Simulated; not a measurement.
Input for the program (plane-wave DFT, PAW):

```yaml
crystal:
  lattice:
    - [3.1334577141, 0.0, 0.0]
    - [-1.5667288571, 2.7136539821, 0.0]
    - [0.0, 0.0, 29.3146875005]
  atoms:
    - { symbol: S, position: [0.0, 0.0, 0.2899570394] }
    - { symbol: Mo, position: [0.6666666667, 0.3333333333, 0.3446358784] }
    - { symbol: S, position: [0.3333333333, 0.6666666667, 0.3993147174] }
    - { symbol: S, position: [0.6666666667, 0.3333333333, 0.4937580586] }
    - { symbol: Mo, position: [0.3333333333, 0.6666666667, 0.5485569681] }
    - { symbol: S, position: [0.0, 0.0, 0.6034033807] }
    - { symbol: C, position: [0.0, 0.0, 0.6668528035] }
    - { symbol: O, position: [0.0, 0.0, 0.7060822853] }
basis:
  ecutwfc: 420
kpoints:
  mp_grid: { grid: [9, 9, 1] }
hamiltonian:
  xc: pbe
  dispersion: d3bj
scf:
  occupations: { method: gaussian, width: 0.1 }
output:
  forces: true
  eigenvalues: true
  write_density: true
  write_potential: true
  elf: true
  volumetric_format: npy
relax:
  adjacent_minimum: "off"
  f_tol: 0.03
  max_steps: 70
  constraints: [{ sites: [0, 1, 2] }]
efield:
  axis: 3
  dipole_correction: true
  ramp_width: 0.04
```

Run as
```bash
dft run input.yaml --threads 2 --pin off --max-ram 5120MiB --backend cpu --events-out ev --progress --plain --runs-dir out
```

Computed with DFT PBE+D3(BJ), scalar-relativistic, plane waves, PAW.

From the run's log, abridged:

```
Pseudopotentials: kind: paw
Pseudopotential: S, paw, valence charge 6, recommended cutoff 420 eV (normal)
Pseudopotential: Mo, paw, valence charge 14, recommended cutoff 420 eV (normal)
Pseudopotential: C, paw, valence charge 4, recommended cutoff 420 eV (normal)
Pseudopotential: O, paw, valence charge 6, recommended cutoff 420 eV (normal)
Functional definition: PBE
Crystal: 8 atoms, lattice volume = 249.266 Å³
Basis set: ecut = 420 eV, 4813 PW (Γ), exchange–correlation on 48×48×400 points (8 copies of the dense FFT grid, shifted against one another)
Bands: 39, of which v1, the nominal top of the filled ones, is band 31 counted from 1 (30 counted from 0)
Symmetry: 6 space group operations
Space group: P3m1 (ITA 156), of the structure as read, at distance tolerance 6.3e-5 Å
k-points: 12 of 81 (time reversal used)
Initial density: superposition of atomic densities (neutral atoms: chi_scale 0, normalization atom), corrected by the library's trained network
Initial wavefunctions: pseudopotential atomic-orbital guess
Functional: x = pbe(κ = 0.804, μ = 0.21951497), c = pbe(β = 0.06672455)
SCF iter   1: F=—  HF=-14341.222945 eV  |F-HF|=—  |Δ(HF+E_count)|=         —  Δρ=9.77e-3  dr2=5.25e0  ethr=1.77e-3  p=-0.001 e·Å  D=-3.83e-4 V/Å  ΔV_dip=0.01 eV  dr2_dipole=2.01e0  V_vac-E_F(+/−)=5.56/5.54 eV  ⟨swp⟩=9.2  Hψ=2381  notcnv=0
efield: sawtooth ramp at fractional position 0.9780 (placed from the atoms, in the widest stretch of the axis that holds none; the zero of the levels goes with the place), width 0.0400; the density the first Hamiltonian is built on has a dipole p = -0.001 e·Å; the dipole correction subtracts the counter field D = -3.83e-4 V/Å, which shifts the + side's vacuum level by +0.01 eV against the − side's; the planar-averaged density in the ramp window peaks in size at 3.5e-5 e/Å³
SCF iter   2: F=—  HF=-14343.156502 eV  |F-HF|=—  |Δ(HF+E_count)|=    1.93e0  Δρ=4.25e-2  dr2=1.88e2  ethr=1.77e-3  p=-0.051 e·Å  D=-3.72e-2 V/Å  ΔV_dip=1.09 eV  dr2_dipole=8.73e1  V_vac-E_F(+/−)=5.31/4.22 eV  ⟨swp⟩=3.3  Hψ=922  notcnv=0  defer=23  recentre
SCF iter   3: F=—  HF=-14341.146388 eV  |F-HF|=—  |Δ(HF+E_count)|=    2.01e0  Δρ=6.78e-3  dr2=3.43e0  ethr=1.77e-3  p=0.004 e·Å  D=2.76e-3 V/Å  ΔV_dip=-0.08 eV  dr2_dipole=1.58e0  V_vac-E_F(+/−)=5.40/5.48 eV  ⟨swp⟩=3.0  Hψ=913  notcnv=1  defer=6
SCF iter   4: F=—  HF=-14341.088444 eV  |F-HF|=—  |Δ(HF+E_count)|=   5.79e-2  Δρ=1.86e-3  dr2=1.33e-1  ethr=1.77e-3  p=-0.005 e·Å  D=-3.29e-3 V/Å  ΔV_dip=0.10 eV  dr2_dipole=7.23e-2  V_vac-E_F(+/−)=5.38/5.28 eV  ⟨swp⟩=1.2  Hψ=566  notcnv=0  defer=9
SCF iter   5: F=—  HF=-14341.085984 eV  |F-HF|=—  |Δ(HF+E_count)|=   2.46e-3  Δρ=7.85e-4  dr2=2.95e-2  ethr=2.15e-4  p=-0.008 e·Å  D=-6.08e-3 V/Å  ΔV_dip=0.18 eV  dr2_dipole=1.30e-2  V_vac-E_F(+/−)=5.43/5.25 eV  ⟨swp⟩=1.0  Hψ=449  notcnv=0  defer=13
SCF iter   6: F=—  HF=-14341.085233 eV  |F-HF|=—  |Δ(HF+E_count)|=   7.51e-4  Δρ=3.47e-4  dr2=4.71e-3  ethr=4.76e-5  p=-0.011 e·Å  D=-7.64e-3 V/Å  ΔV_dip=0.22 eV  dr2_dipole=1.50e-3  V_vac-E_F(+/−)=5.44/5.21 eV  ⟨swp⟩=1.5  Hψ=455  notcnv=0  defer=13
SCF iter   7: F=—  HF=-14341.084778 eV  |F-HF|=—  |Δ(HF+E_count)|=   4.55e-4  Δρ=2.52e-4  dr2=2.22e-3  ethr=7.59e-6  p=-0.010 e·Å  D=-7.16e-3 V/Å  ΔV_dip=0.21 eV  dr2_dipole=1.38e-3  V_vac-E_F(+/−)=5.42/5.21 eV  ⟨swp⟩=2.0  Hψ=678  notcnv=0  defer=13
SCF iter   8: F=—  HF=-14341.084722 eV  |F-HF|=—  |Δ(HF+E_count)|=   5.65e-5  Δρ=1.04e-4  dr2=6.91e-4  ethr=3.58e-6  p=-0.011 e·Å  D=-7.71e-3 V/Å  ΔV_dip=0.23 eV  dr2_dipole=3.76e-4  V_vac-E_F(+/−)=5.43/5.21 eV  ⟨swp⟩=1.1  Hψ=471  notcnv=0  defer=13
SCF iter   9: F=—  HF=-14341.084706 eV  |F-HF|=—  |Δ(HF+E_count)|=   1.53e-5  Δρ=3.67e-5  dr2=6.38e-5  ethr=1.11e-6  p=-0.011 e·Å  D=-8.02e-3 V/Å  ΔV_dip=0.24 eV  dr2_dipole=2.66e-5  V_vac-E_F(+/−)=5.44/5.20 eV  ⟨swp⟩=1.1  Hψ=451  notcnv=0  defer=13
SCF iter  10: F=-14341.084698 eV  HF=-14341.084707 eV  |F-HF|=8.11e-6  |Δ(HF+E_count)|=   1.03e-7  Δρ=2.68e-5  dr2=7.15e-6  ethr=3.63e-8  p=-0.011 e·Å  D=-8.07e-3 V/Å  ΔV_dip=0.24 eV  dr2_dipole=1.30e-6  V_vac-E_F(+/−)=5.44/5.20 eV  ⟨swp⟩=19.1  Hψ=4345  notcnv=0
SCF 1 converged in 10 iterations: F = -14341.084698 eV  dr2 = 7.15e-6
relax step   1: F+E_penalty+E_count = -14341.08469848 eV  Δ(F+E_penalty+E_count) = +0.000e0 eV  max|allowed force component| = 2.358e0 eV/Å  Δτ_max = 0.0000 Å  (10 SCF iters, dr2 threshold 2.25e-5 eV, accepted)
Initial density: handed on by an earlier stage of this run
Initial wavefunctions: those handed on with the density
SCF iter   1: F=—  HF=-14341.167060 eV  |F-HF|=—  |Δ(HF+E_count)|=         —  Δρ=1.09e-2  dr2=1.90e-1  ethr=2.96e-4  p=-0.011 e·Å  D=-8.07e-3 V/Å  ΔV_dip=0.24 eV  dr2_dipole=3.49e-2  V_vac-E_F(+/−)=5.47/5.23 eV  ⟨swp⟩=1.8  Hψ=1921  notcnv=0  defer=7
efield: sawtooth ramp at fractional position 0.9780 (handed on by an earlier solve), width 0.0400; the density the first Hamiltonian is built on has a dipole p = -0.011 e·Å; the dipole correction subtracts the counter field D = -8.07e-3 V/Å, which shifts the + side's vacuum level by +0.24 eV against the − side's; the planar-averaged density in the ramp window peaks in size at 1.5e-6 e/Å³
SCF iter   2: F=—  HF=-14341.165049 eV  |F-HF|=—  |Δ(HF+E_count)|=   2.01e-3  Δρ=6.09e-3  dr2=1.31e-1  ethr=2.96e-4  p=-0.030 e·Å  D=-2.20e-2 V/Å  ΔV_dip=0.64 eV  dr2_dipole=6.72e-4  V_vac-E_F(+/−)=5.85/5.20 eV  ⟨swp⟩=2.2  Hψ=851  notcnv=0  defer=7
SCF iter   3: F=—  HF=-14341.139570 eV  |F-HF|=—  |Δ(HF+E_count)|=   2.55e-2  Δρ=2.18e-3  dr2=1.69e-2  ethr=2.12e-4  p=-0.018 e·Å  D=-1.30e-2 V/Å  ΔV_dip=0.38 eV  dr2_dipole=4.50e-4  V_vac-E_F(+/−)=5.58/5.20 eV  ⟨swp⟩=2.0  Hψ=875  notcnv=0  defer=8
SCF iter   4: F=—  HF=-14341.136700 eV  |F-HF|=—  |Δ(HF+E_count)|=   2.87e-3  Δρ=4.19e-4  dr2=8.21e-4  ethr=2.73e-5  p=-0.019 e·Å  D=-1.40e-2 V/Å  ΔV_dip=0.41 eV  dr2_dipole=2.32e-6  V_vac-E_F(+/−)=5.60/5.19 eV  ⟨swp⟩=2.0  Hψ=708  notcnv=0  defer=8
SCF iter   5: F=—  HF=-14341.136563 eV  |F-HF|=—  |Δ(HF+E_count)|=   1.37e-4  Δρ=1.27e-4  dr2=1.51e-4  ethr=1.32e-6  p=-0.020 e·Å  D=-1.43e-2 V/Å  ΔV_dip=0.42 eV  dr2_dipole=1.90e-5  V_vac-E_F(+/−)=5.61/5.20 eV  ⟨swp⟩=2.0  Hψ=749  notcnv=0  defer=8
SCF iter   6: F=-14341.136554 eV  HF=-14341.136555 eV  |F-HF|=6.02e-7  |Δ(HF+E_count)|=   8.34e-6  Δρ=3.76e-5  dr2=3.58e-6  ethr=1.61e-7  p=-0.020 e·Å  D=-1.43e-2 V/Å  ΔV_dip=0.42 eV  dr2_dipole=4.58e-7  V_vac-E_F(+/−)=5.61/5.19 eV  ⟨swp⟩=17.0  Hψ=4838  notcnv=0
SCF 2 converged in 6 iterations: F = -14341.136554 eV  dr2 = 3.58e-6
relax step   2: F+E_penalty+E_count = -14341.13655408 eV  Δ(F+E_penalty+E_count) = -5.186e-2 eV  max|allowed force component| = 1.560e0 eV/Å  Δτ_max = 0.1156 Å  (6 SCF iters, dr2 threshold 1.00e-4 eV, accepted)
SCF iter   1: F=—  HF=-14341.443396 eV  |F-HF|=—  |Δ(HF+E_count)|=         —  Δρ=1.15e-2  dr2=1.43e0  ethr=2.28e-3  p=-0.020 e·Å  D=-1.43e-2 V/Å  ΔV_dip=0.42 eV  dr2_dipole=7.57e-1  V_vac-E_F(+/−)=5.74/5.32 eV  ⟨swp⟩=1.0  Hψ=2232  notcnv=0  defer=6
   ...
SCF iter   9: F=—  HF=-14341.445004 eV  |F-HF|=—  |Δ(HF+E_count)|=   3.20e-7  Δρ=5.40e-6  dr2=1.48e-7  ethr=3.35e-9  p=-0.044 e·Å  D=-3.19e-2 V/Å  ΔV_dip=0.94 eV  dr2_dipole=9.52e-10  V_vac-E_F(+/−)=6.13/5.19 eV  ⟨swp⟩=2.0  Hψ=664  notcnv=0  defer=10
SCF iter  10: F=-14341.445004 eV  HF=-14341.445004 eV  |F-HF|=7.23e-8  |Δ(HF+E_count)|=   1.98e-7  Δρ=2.09e-6  dr2=1.92e-8  ethr=1.61e-10  p=-0.044 e·Å  D=-3.19e-2 V/Å  ΔV_dip=0.94 eV  dr2_dipole=8.99e-10  V_vac-E_F(+/−)=6.13/5.19 eV  ⟨swp⟩=17.2  Hψ=3804  notcnv=0
SCF 5 converged in 10 iterations: F = -14341.445004 eV  dr2 = 1.92e-8
relax step   5: F+E_penalty+E_count = -14341.44500425 eV  Δ(F+E_penalty+E_count) = -7.643e-2 eV  max|allowed force component| = 7.684e-1 eV/Å  Δτ_max = 0.0947 Å  (10 SCF iters, accepted)
SCF iter   1: F=—  HF=-14341.467504 eV  |F-HF|=—  |Δ(HF+E_count)|=         —  Δρ=5.03e-3  dr2=9.94e-2  ethr=1.54e-4  p=-0.044 e·Å  D=-3.19e-2 V/Å  ΔV_dip=0.94 eV  dr2_dipole=2.89e-2  V_vac-E_F(+/−)=6.17/5.23 eV  ⟨swp⟩=1.1  Hψ=1674  notcnv=0  defer=11
efield: sawtooth ramp at fractional position 0.9780 (handed on by an earlier solve), width 0.0400; the density the first Hamiltonian is built on has a dipole p = -0.044 e·Å; the dipole correction subtracts the counter field D = -3.19e-2 V/Å, which shifts the + side's vacuum level by +0.94 eV against the − side's; the planar-averaged density in the ramp window peaks in size at 1.7e-6 e/Å³
SCF iter   2: F=—  HF=-14341.460439 eV  |F-HF|=—  |Δ(HF+E_count)|=   7.06e-3  Δρ=1.72e-3  dr2=1.56e-2  ethr=1.54e-4  p=-0.045 e·Å  D=-3.24e-2 V/Å  ΔV_dip=0.95 eV  dr2_dipole=6.82e-4  V_vac-E_F(+/−)=6.15/5.20 eV  ⟨swp⟩=2.0  Hψ=749  notcnv=0  defer=11
SCF iter   3: F=—  HF=-14341.458634 eV  |F-HF|=—  |Δ(HF+E_count)|=   1.81e-3  Δρ=5.36e-4  dr2=3.01e-3  ethr=2.51e-5  p=-0.045 e·Å  D=-3.26e-2 V/Å  ΔV_dip=0.95 eV  dr2_dipole=1.43e-5  V_vac-E_F(+/−)=6.16/5.20 eV  ⟨swp⟩=2.0  Hψ=714  notcnv=0  defer=11
SCF iter   4: F=—  HF=-14341.458291 eV  |F-HF|=—  |Δ(HF+E_count)|=   3.43e-4  Δρ=1.69e-4  dr2=1.87e-4  ethr=4.86e-6  p=-0.045 e·Å  D=-3.28e-2 V/Å  ΔV_dip=0.96 eV  dr2_dipole=6.22e-6  V_vac-E_F(+/−)=6.16/5.20 eV  ⟨swp⟩=2.2  Hψ=667  notcnv=0  defer=11
SCF iter   5: F=-14341.458290 eV  HF=-14341.458307 eV  |F-HF|=1.72e-5  |Δ(HF+E_count)|=   1.59e-5  Δρ=7.43e-5  dr2=4.46e-5  ethr=1.61e-7  p=-0.045 e·Å  D=-3.29e-2 V/Å  ΔV_dip=0.96 eV  dr2_dipole=1.28e-6  V_vac-E_F(+/−)=6.17/5.20 eV  ⟨swp⟩=17.9  Hψ=5023  notcnv=0
SCF 6 converged in 5 iterations: F = -14341.458290 eV  dr2 = 4.46e-5
relax step   6: F+E_penalty+E_count = -14341.45828951 eV  Δ(F+E_penalty+E_count) = -1.329e-2 eV  max|allowed force component| = 2.665e-1 eV/Å  Δτ_max = 0.0515 Å  (5 SCF iters, dr2 threshold 1.00e-4 eV, accepted)
SCF iter   1: F=—  HF=-14341.463795 eV  |F-HF|=—  |Δ(HF+E_count)|=         —  Δρ=3.56e-3  dr2=1.70e-2  ethr=1.12e-3  p=-0.045 e·Å  D=-3.29e-2 V/Å  ΔV_dip=0.96 eV  dr2_dipole=2.13e-3  V_vac-E_F(+/−)=6.15/5.19 eV  ⟨swp⟩=3.2  Hψ=1075  notcnv=0  defer=10
efield: sawtooth ramp at fractional position 0.9780 (handed on by an earlier solve), width 0.0400; the density the first Hamiltonian is built on has a dipole p = -0.045 e·Å; the dipole correction subtracts the counter field D = -3.29e-2 V/Å, which shifts the + side's vacuum level by +0.96 eV against the − side's; the planar-averaged density in the ramp window peaks in size at 3.5e-6 e/Å³
SCF iter   2: F=—  HF=-14341.461872 eV  |F-HF|=—  |Δ(HF+E_count)|=   1.92e-3  Δρ=9.67e-4  dr2=3.82e-3  ethr=2.75e-5  p=-0.044 e·Å  D=-3.21e-2 V/Å  ΔV_dip=0.94 eV  dr2_dipole=3.30e-5  V_vac-E_F(+/−)=6.14/5.20 eV  ⟨swp⟩=2.0  Hψ=839  notcnv=0  defer=10
SCF iter   3: F=—  HF=-14341.461186 eV  |F-HF|=—  |Δ(HF+E_count)|=   6.86e-4  Δρ=4.53e-4  dr2=1.78e-3  ethr=6.17e-6  p=-0.045 e·Å  D=-3.24e-2 V/Å  ΔV_dip=0.95 eV  dr2_dipole=7.10e-5  V_vac-E_F(+/−)=6.15/5.20 eV  ⟨swp⟩=2.0  Hψ=737  notcnv=0  defer=10
SCF iter   4: F=—  HF=-14341.460944 eV  |F-HF|=—  |Δ(HF+E_count)|=   2.42e-4  Δρ=1.52e-4  dr2=9.30e-5  ethr=2.86e-6  p=-0.045 e·Å  D=-3.24e-2 V/Å  ΔV_dip=0.95 eV  dr2_dipole=3.10e-6  V_vac-E_F(+/−)=6.15/5.20 eV  ⟨swp⟩=2.0  Hψ=561  notcnv=0  defer=10
SCF iter   5: F=—  HF=-14341.460935 eV  |F-HF|=—  |Δ(HF+E_count)|=   8.74e-6  Δρ=5.97e-5  dr2=3.12e-5  ethr=1.50e-7  p=-0.045 e·Å  D=-3.25e-2 V/Å  ΔV_dip=0.95 eV  dr2_dipole=1.34e-6  V_vac-E_F(+/−)=6.16/5.20 eV  ⟨swp⟩=2.0  Hψ=766  notcnv=0  defer=10
SCF iter   6: F=-14341.460936 eV  HF=-14341.460937 eV  |F-HF|=1.02e-6  |Δ(HF+E_count)|=   1.63e-6  Δρ=1.78e-5  dr2=3.19e-6  ethr=1.38e-8  p=-0.045 e·Å  D=-3.26e-2 V/Å  ΔV_dip=0.95 eV  dr2_dipole=7.76e-8  V_vac-E_F(+/−)=6.16/5.20 eV  ⟨swp⟩=17.0  Hψ=4662  notcnv=0
SCF 7 converged in 6 iterations: F = -14341.460936 eV  dr2 = 3.19e-6
relax step   7: F+E_penalty+E_count = -14341.46093602 eV  Δ(F+E_penalty+E_count) = -2.647e-3 eV  max|allowed force component| = 5.010e-2 eV/Å  Δτ_max = 0.0350 Å  (6 SCF iters, dr2 threshold 8.54e-6 eV, accepted)
SCF iter   1: F=—  HF=-14341.463792 eV  |F-HF|=—  |Δ(HF+E_count)|=         —  Δρ=3.30e-3  dr2=1.36e-2  ethr=2.53e-4  p=-0.045 e·Å  D=-3.26e-2 V/Å  ΔV_dip=0.95 eV  dr2_dipole=1.54e-4  V_vac-E_F(+/−)=6.16/5.20 eV  ⟨swp⟩=3.7  Hψ=1136  notcnv=0  defer=10
efield: sawtooth ramp at fractional position 0.9780 (handed on by an earlier solve), width 0.0400; the density the first Hamiltonian is built on has a dipole p = -0.045 e·Å; the dipole correction subtracts the counter field D = -3.26e-2 V/Å, which shifts the + side's vacuum level by +0.95 eV against the − side's; the planar-averaged density in the ramp window peaks in size at 3.4e-6 e/Å³
SCF iter   2: F=—  HF=-14341.462175 eV  |F-HF|=—  |Δ(HF+E_count)|=   1.62e-3  Δρ=9.21e-4  dr2=4.06e-3  ethr=2.19e-5  p=-0.045 e·Å  D=-3.24e-2 V/Å  ΔV_dip=0.95 eV  dr2_dipole=5.49e-6  V_vac-E_F(+/−)=6.15/5.20 eV  ⟨swp⟩=2.0  Hψ=848  notcnv=0  defer=10
SCF iter   3: F=—  HF=-14341.461642 eV  |F-HF|=—  |Δ(HF+E_count)|=   5.33e-4  Δρ=4.07e-4  dr2=1.62e-3  ethr=6.56e-6  p=-0.045 e·Å  D=-3.24e-2 V/Å  ΔV_dip=0.95 eV  dr2_dipole=5.67e-5  V_vac-E_F(+/−)=6.16/5.21 eV  ⟨swp⟩=2.0  Hψ=708  notcnv=0  defer=10
SCF iter   4: F=—  HF=-14341.461451 eV  |F-HF|=—  |Δ(HF+E_count)|=   1.91e-4  Δρ=1.28e-4  dr2=6.64e-5  ethr=2.62e-6  p=-0.045 e·Å  D=-3.25e-2 V/Å  ΔV_dip=0.95 eV  dr2_dipole=1.13e-6  V_vac-E_F(+/−)=6.16/5.21 eV  ⟨swp⟩=2.0  Hψ=553  notcnv=0  defer=10
SCF iter   5: F=—  HF=-14341.461156 eV  |F-HF|=—  |Δ(HF+E_count)|=   2.95e-4  Δρ=5.02e-5  dr2=1.92e-5  ethr=1.07e-7  p=-0.045 e·Å  D=-3.26e-2 V/Å  ΔV_dip=0.96 eV  dr2_dipole=4.94e-7  V_vac-E_F(+/−)=6.16/5.20 eV  ⟨swp⟩=2.0  Hψ=766  notcnv=0  defer=10
SCF iter   6: F=—  HF=-14341.461158 eV  |F-HF|=—  |Δ(HF+E_count)|=   1.66e-6  Δρ=1.72e-5  dr2=2.85e-6  ethr=3.10e-8  p=-0.045 e·Å  D=-3.26e-2 V/Å  ΔV_dip=0.96 eV  dr2_dipole=7.63e-8  V_vac-E_F(+/−)=6.16/5.21 eV  ⟨swp⟩=2.1  Hψ=574  notcnv=0  defer=10
SCF iter   7: F=—  HF=-14341.461158 eV  |F-HF|=—  |Δ(HF+E_count)|=   7.76e-7  Δρ=6.22e-6  dr2=2.24e-7  ethr=4.60e-9  p=-0.045 e·Å  D=-3.27e-2 V/Å  ΔV_dip=0.96 eV  dr2_dipole=1.04e-9  V_vac-E_F(+/−)=6.16/5.21 eV  ⟨swp⟩=2.2  Hψ=664  notcnv=0  defer=10
SCF iter   8: F=-14341.461159 eV  HF=-14341.461158 eV  |F-HF|=8.27e-8  |Δ(HF+E_count)|=   1.04e-7  Δρ=2.50e-6  dr2=2.63e-8  ethr=1.61e-10  p=-0.045 e·Å  D=-3.27e-2 V/Å  ΔV_dip=0.96 eV  dr2_dipole=1.51e-10  V_vac-E_F(+/−)=6.16/5.21 eV  ⟨swp⟩=16.8  Hψ=3928  notcnv=0
SCF 8 converged in 8 iterations: F = -14341.461159 eV  dr2 = 2.63e-8
relax step   8: F+E_penalty+E_count = -14341.46115851 eV  Δ(F+E_penalty+E_count) = -2.225e-4 eV  max|allowed force component| = 7.681e-3 eV/Å  Δτ_max = 0.0298 Å  (8 SCF iters, accepted)
WARN: The output density's exchange-correlation potential varies sharply where the density is thin. Do not read a vacuum level from v_tot or v_xc, or from such a field of the output density. On a cell that repeats whose density bears no net charge and no dipole along the vacuum's axis use v_es (v_loc + v_h of the components); under efield.dipole_correction with no amplitude use v_es + v_field, which holds any external_charges[].barrier, or the levels of the report's work_function block, which leave it out; under a non-zero efield.amplitude the vacuum is tilted and has no level; on a cell that repeats and bears such a dipole with no correction it is tilted too, and efield.dipole_correction wi ...
SCF converged after 8 iterations
Free energy (F): -14341.461159 eV
Harris-Foulkes:  -14341.461158 eV  (|F-HF|=8.27e-8)
Internal energy: -14341.445913 eV  (E = F + TS)
E sigma→0 (E₀):  -14341.453536 eV
Entropy (-TS):   -0.015245 eV (-1.906 meV/atom)
Fermi energy:    2.360271 eV
Dipole field:    D = -0.032680 V/Å  (p = -0.045018 e·Å, saw-weighted, corrected)
Work function:   Φ+ = 6.1638 eV   Φ− = 5.2058 eV
Levels:          The Fermi level and band energies are counted from a zero that moves with the ramp; work functions are not
--- Per-component energies (eV) ---
  E_band       = -841.155623
  E_kinetic    = 1577.552897
  E_local      = -60111.213794  (includes V_loc(G=0)·N_el)
  E_nonlocal   = 476.205986
  E_hartree    = 29263.596627
  E_xc         = -876.344796
  E_vxc        = -960.342620  (∫ρ·V_xc dr)
  E_paw        = -9060.988758  (= ΣΔE_a)
  E_vpaw       = -349.921571  (= ΣTr[D̂ρ^β])
  E_aug_tail   = 0.002495  (compensation charges beyond the density's cutoff)
  E_efield     = 0.000736  (sawtooth field / dipole correction)
  E_vefield    = -0.631575  (∫n·V_field dr)
  E_ewald      = 24392.361958
  E_disp       = -2.619263  (pairwise vdW)
  E_smearing   = -0.015245  (= −TS)
--- Forces (eV/Å), atoms counted from 1 ---
  atom   1  S      0.00000000     0.00000000    -0.04377019
  atom   2  Mo     0.00000000     0.00000000     0.05393384
  atom   3  S      0.00000000     0.00000000    -0.01130371
  atom   4  S      0.00000000     0.00000000     0.00768105
  atom   5  Mo     0.00000000     0.00000000    -0.00046482
  atom   6  S      0.00000000     0.00000000    -0.00409702
  atom   7  C      0.00000000     0.00000000     0.00201009
  atom   8  O      0.00000000     0.00000000    -0.00402689
--- Band table (eV; the first three rows and the last of 12) ---
  k-point 0: bands = ["-59.2479", "-58.7938", "-33.3301", "-33.1884", "-33.1884", "-32.9519", "-32.7264", "-32.7264", "-21.2775", "-14.8827", "-12.5519", "-11.8837", "-11.3292", "-8.0610", "-5.6233", "-4.1568", "-3.3925", "-3.3925", "-2.8767", "-1.2413", "-1.2413", "-0.9096", "-0.9096", "-0.6419", "1.0206", "1.2773", "1.2773", "1.6483", "1.6483", "2.0507", "2.0507", "2.0876", "2.4289", "2.4289", "4.6658", "4.6658", "4.9180", "5.7460", "5.7460"]
  k-point 1: bands = ["-59.2426", "-58.7885", "-33.3200", "-33.2397", "-33.2001", "-32.9420", "-32.7776", "-32.7381", "-21.2492", "-14.7663", "-12.3530", "-11.7408", "-11.2515", "-7.9835", "-5.5826", "-3.9266", "-3.6741", "-3.4456", "-2.7855", "-1.8934", "-1.2808", "-1.1344", "-0.8388", "-0.1543", "0.3082", "0.5971", "0.8523", "1.0890", "1.1881", "1.9011", "2.0527", "2.3314", "2.7819", "2.9394", "4.4543", "4.7415", "5.2157", "5.2227", "5.6620"]
  k-point 2: bands = ["-59.2291", "-58.7750", "-33.3681", "-33.2940", "-33.2296", "-32.9198", "-32.9026", "-32.7676", "-21.1767", "-14.4537", "-11.8116", "-11.3605", "-11.0303", "-7.7746", "-5.4869", "-4.3840", "-3.5781", "-3.4364", "-2.8420", "-2.3244", "-1.8182", "-1.4087", "-1.1535", "-1.0368", "-0.8377", "0.1845", "0.4269", "0.6571", "1.0161", "1.3340", "1.8575", "2.6699", "3.0071", "3.3356", "4.4125", "4.8241", "5.0184", "5.1756", "5.6623"]
  k-point 11: bands = ["-59.1965", "-58.7424", "-33.4857", "-33.4857", "-33.2319", "-33.0301", "-33.0176", "-32.8550", "-20.9978", "-13.5583", "-10.2725", "-10.2573", "-10.1547", "-7.0433", "-5.1964", "-5.1311", "-5.1137", "-3.3257", "-3.2352", "-3.1067", "-3.0838", "-3.0806", "-3.0155", "-1.9863", "-1.6430", "-1.4341", "-1.1830", "-0.9379", "1.5785", "1.9186", "2.8926", "2.9210", "3.2016", "3.5261", "4.2355", "4.4133", "4.4872", "5.7621", "5.8310"]
--- Relaxed structure (8 steps of the walk, 7 accepted, 0 SCFs on fresh bases) ---
  F+E_penalty+E_count = -14341.46115851 eV   max|allowed force component| = 7.681e-3 eV/Å
  atoms:
    - { symbol: S, position: [0.0, 0.0, 0.2899570394] }
    - { symbol: Mo, position: [0.66666666, 0.33333333, 0.34463587] }
    - { symbol: S, position: [0.33333333, 0.66666666, 0.39931471] }
    - { symbol: S, position: [0.66666666, 0.33333333, 0.49742549] }
    - { symbol: Mo, position: [0.33333333, 0.66666666, 0.55006766] }
    - { symbol: S, position: [0.0, 0.0, 0.61128824] }
    - { symbol: C, position: [0.0, 0.0, 0.66619114] }
    - { symbol: O, position: [0.0, 0.0, 0.70631674] }
```

The relaxation met its thresholds.

Time: 52 s on 2 threads of Intel(R) Xeon(R) Platinum 8259CL CPU @ 2.50GHz (Skylake/Cascade Lake) (shared host), peak memory 0.75 GiB.

Spin polarisation was left out, and a magnetic state may lie lower.